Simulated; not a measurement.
ScF3:

```
Sc F
1.0
     4.01245    0.00000    0.00000
     0.00000    4.01245    0.00000
     0.00000    0.00000    4.01245
Sc F
1 3
Direct
  0.00000 0.00000 0.00000
  0.00000 0.00000 0.50000
  0.00000 0.50000 0.00000
  0.50000 0.00000 0.00000
```

Base run:

| Quantity | Value |
| --- | --- |
| Program | unnamed code |
| Functional | PBE |
| Potentials or basis | built-in PAW |
| Cutoff | 420 eV (not typed: the program's choice for these potentials) |
| k mesh | 7 × 7 × 7 |
| Occupations | fixed |
| Spin | no spin polarisation |

Its results: band gap on the k mesh 6.37 eV, indirect (least direct gap 6.87 eV); electronic dielectric tensor (diagonal) 2.24.

Question: The run is repeated on the same cell with these changes: functional from PBE to LDA. What comes out?

Answer: Band gap on the k mesh 6.24 eV, indirect (least direct gap 6.75 eV); electronic dielectric tensor (diagonal) 2.27.

Caveats: odd divisions of the mesh miss points on the zone boundary, where band edges often lie, so the gap on the mesh can be too wide.

A k mesh can miss the band edges.

Of two timed runs behind this (inputs of 4 atoms), the shorter took 13 s of wall time and the longer 15 s, on 2 threads of Intel Xeon at 2.5 GHz (Skylake/Cascade Lake). The hosts were shared, so the times are rough. The program was a development build.
